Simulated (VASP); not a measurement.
Runs of VASP 6.6.1 on Li2O. Symmetry: Fm-3m, No. 225, cubic system. The conventional cell has a = 4.654 Å, b = 4.654 Å, c = 4.654 Å, α = 90.00°, β = 90.00°, γ = 90.00°. O (site symmetry m-3m) is surrounded by 8 Li at 2.02 Å. Around Li (site symmetry -43m) lie 4 O at 2.02 Å. The cell comes from a database or a generator and needn't be the stable form of this composition.

| task | level | potentials or basis | spin | cell | k mesh | cutoff (eV) | smearing | optimiser | grid for exact exchange (PRECFOCK) | exchange at q = 0 | monkhorst-Pack mesh | screening parameter | other keys | mesh quality | gap on the mesh (eV) |
| --- | --- | --- | --- | --- | --- | --- | --- | --- | --- | --- | --- | --- | --- | --- | --- |
| single point | RPBE | VASP PAW PBE potentials, release 64 (O, Li_sv) | off | as given | 10 × 10 × 10 | 520 | gaussian 0.1 eV | - | - | - | - | - | - | not flagged | 5.06 |
| relaxation of the atoms | PBEsol | VASP PAW PBE potentials, release 64 (O, Li_sv) | off | atoms relaxed from: cell strained at random at fixed volume | 10 × 10 × 10 | 520 | gaussian 0.01 eV | vasp | - | - | - | - | - | not flagged | 4.74 |
| band structure | HSE06+D3(BJ) | VASP PAW PBE potentials, release 64 (O, Li_sv) | off | volume scaled by 1.25 | 5 × 5 × 5 | 520 | fermi-dirac 0.1 eV | - | Normal | - | - | 0.2 1/A | - | coarse | 5.18 |
| density of states | PBE+D3 | VASP PAW PBE potentials, release 64 (O_GW, Li_sv_GW) | off | as given | 10 × 10 × 10 | 600 | tetrahedron | - | - | - | - | - | - | not flagged | (a) |

Question: Estimate the missing entries.

Answer: (a) 4.94.

Caveats: some runs use coarse meshes; the relaxation stopped at its first step, so nothing moved (some runs).

A k mesh can miss the band edges.

Timing: 4 timed runs behind this (inputs of 3 atoms) needed 5.7 s to 12 min of wall time each, on one MPI rank of Intel Xeon 6975P-C (Granite Rapids). Among them: RPBE single point, 5.7 s; PBEsol relaxation, 40 s; HSE06+D3(BJ) band structure, 12 min. Launch command of the longest: `mpirun -np 1 vasp_std > vasp.out`. The times give a sense of scale, and aren't a controlled comparison. The hosts were shared, so the times are rough.
